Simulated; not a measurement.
## SCF questions for VO

The cell (2 atoms) is VO in the coordinates of a database entry, unrelaxed (space group Fm-3m). Forces or pressure are large there, so the entry is far from the computed equilibrium and may be faulty or of a sample under other conditions, or the chosen U doesn't suit it. Source: COD entry 1537725; it may be a high-temperature, high-pressure or metastable form.

```yaml
crystal:
  lattice:
    - [0.00000, 2.03550, 2.03550]
    - [2.03550, 0.00000, 2.03550]
    - [2.03550, 2.03550, 0.00000]
  atoms:
    - { symbol: O, position: [0.00000, 0.00000, 0.00000] }
    - { symbol: V, position: [0.50000, 0.50000, 0.50000] }
```

Atoms are numbered from 1 in the order listed.

Method: development build ahead of 0.2.0, DFT, PBE+U, PAW, plane waves, scalar-relativistic.

```yaml
hubbard_term_dudarev_form: U − J = 3.25 eV on V d, on Löwdin-orthonormalised all-electron atomic orbitals
plane_wave_cutoff: 420 eV
k_point_mesh: 8×8×8 (Γ-centred)
occupations: Fermi–Dirac smearing, 0.05 eV
spin: collinear, starting moments V2 2.00 μB
```

Moments by site are taken inside atomic spheres; the rest lies between them.

The starting density is a sum of atomic densities. β is the mixing step of the charge; the magnetisation has a step of its own, which the program sets unless it is named.

A static U favours moments and orbital order; the result depends on U and need not be the measured state. With one magnetic atom in the cell its copies can only be parallel; orders in a larger cell may lie lower. Only one magnetic start was run, with no search, so the state need not be the lowest.

Default run: converged in 15 iterations, spin-polarised, site moments V2 2.16 μB, total 2.99 μB per cell, no gap on the k-mesh. The search for lower states is off, and runs that name a mixer don't switch to direct minimisation.

Task: Change to linear mixing, β 0.1, no preconditioner (limit 100 iterations). Does it converge, and to what?

Result: Converged in 90 iterations: the same free energy.

Task: Outcome with k-point mesh 4x4x4 (limit 100 iterations)?

Result: Converged in 13 iterations: free energy shifted by +1.8 meV/atom, pressure 73.4 GPa against 76.3.

Task: What happens with Broyden, β 0.5, history 4, no preconditioner (limit 100 iterations)?

Result: Converged in 13 iterations: the same free energy.

Task: What happens with 0 bands beyond the filled ones (limit 100 iterations)?

Result: Input refused. inconsistent input (scf.n_extra_bands): n_bands = 10 cannot host the net starting moment |Σ_I m_I| = 2.0000 μB: with N_el = 19 the majority spin channel must hold (N_el + |M|)/2 = 10.5000 electrons at no more than one per band — at least 11 bands (10 bands cap the reachable moment at 2·n_bands − N_el = 1.0000 μB) [...]

Task: What happens with Broyden, β 0.4, magnetisation mixing 0.4 (limit 100 iterations)?

Result: Converged in 13 iterations: the same free energy.

Task: Rank these settings by the iterations they needed, fewest first.
A. 1 band beyond the filled ones
B. linear mixing, β 0.1, no preconditioner
C. Broyden, β 0.5, preconditioner Kerker scaled by the density of states

Result: C (13), A (15), B (90).

Time and hardware: 7 of the runs behind this (inputs of 2 atoms) needed 0.53 to 1.9 s of wall time each (median 0.86 s), on 2 threads of Intel Xeon 6975P-C (Granite Rapids). Launch command: `dft run input.yaml --threads 2 --pin off --max-ram 5120MiB --backend cpu --events-out ev --progress --plain --runs-dir out`. The machines were shared, so the times are rough.
